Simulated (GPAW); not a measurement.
Runs of GPAW 26.7.0 on SiC. It takes space group P6_3mc (No. 186, hexagonal). The conventional cell has a = 3.076 Å, b = 3.076 Å, c = 10.071 Å, α = 90.00°, β = 90.00°, γ = 120.00°. Si (site symmetry 3m) has 4 C at 1.88 to 1.89 Å as nearest neighbours. Around Si (site symmetry 3m) lie 4 C at 1.88 to 1.89 Å. Around C (site symmetry 3m) lie 4 Si at 1.88 to 1.89 Å. C (site symmetry 3m) has 4 Si at 1.88 to 1.89 Å as nearest neighbours. The cell is a database's computed one.

```tsv
task	level	potentials or basis	cell	eigensolver	band path	band points	older calculator (legacy_gpaw)	optimizer	gap on the mesh (eV)	pressure (GPa)	largest force (eV/Å)
band structure	revTPSS	GPAW PAW data sets (gpaw-data 1.2.1), pw	as given	davidson	GMKGALHA,LM,KH	100	-	-	2.10	2.2	-
band structure	BEEF-vdW	GPAW PAW data sets (gpaw-data 1.2.1), pw	as given	-	GMKGALHA,LM,KH	80	-	-	(b)	-	-
band structure	RPBE	the program's PAW data sets (release 1.2.1) made for this functional, pw	as given	-	GMKGALHA,LM,KH	60	-	-	2.23	8.5	0.01
relaxation of cell and atoms	rSCAN+D3(BJ)	GPAW PAW data sets (gpaw-data 1.2.1), pw	relaxed	-	-	-	-	BFGS	(a)	0.0	0.01
```

Alike in all rows: no spin polarisation; k mesh 6 × 6 × 2; cutoff (eV) 800; smearing fermi-dirac 0.05 eV; the mesh is coarse, so values aren't converged.

Problem. Fill in the values left out.

Solution. (a) 2.63; (b) 2.42.

Caveats: the PAW data sets were made with another functional, which shifts forces and pressure a little (some runs); the real-space grid changes only in steps as the cell moves (some runs).

A k mesh can miss the band edges.

Runs at the PBE level aren't shown here.

Wall time of the runs with 8 atoms in the input: RPBE band structure, 2.7 min; BEEF-vdW band structure, 4.3 min; rSCAN+D3(BJ) cell relaxation, 7.9 min; revTPSS band structure, 11 min. They ran on one thread of Arm Neoverse V1 or Arm Neoverse V2. Each time covers all that its run computed. The hosts were shared with other jobs.
